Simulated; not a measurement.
A run of the program:

Contents of input.yaml:

```yaml
crystal:
  lattice:
    - [3.8417188846, 0.0, 0.0]
    - [-1.9208594423, 3.3270261483, 0.0]
    - [0.0, 0.0, 6.33293273]
  atoms:
    - { symbol: Ga, position: [0.3333333333, 0.6666666667, 5.449e-05] }
    - { symbol: Ga, position: [0.6666666667, 0.3333333333, 0.50005449] }
    - { symbol: P, position: [0.3333333333, 0.6666666667, 0.37394551] }
    - { symbol: P, position: [0.6666666667, 0.3333333333, 0.87394551] }
hamiltonian:
  xc: pbe
  pseudopotentials: { kind: paw }
kpoints:
  mp_grid: { grid: [8, 8, 4] }
scf:
  occupations: { method: fermi_dirac, width: 0.05 }
output:
  forces: true
  stress: true
  write_density: true
  write_potential: true
  elf: true
  volumetric_format: npy
relax:
  f_tol: 0.01
  max_steps: 40
  cell: { stress_tol: 0.05 }
```

Potentials or basis: built-in PAW.

Command:

```sh
$ dft run input.yaml --threads 2 --pin off --max-ram 5120MiB --backend cpu --events-out ev --progress --plain --runs-dir out
```

Hardware: 2 threads of Arm Neoverse V1, with other jobs on the host.

Estimate the wall time of this run.

Run time: 12 s on 2 threads of Arm Neoverse V1 (shared host), peak memory 0.36 GiB. Counts: scf iterations 24, plane waves 1665, k points 30, bands 22, ion steps 4.
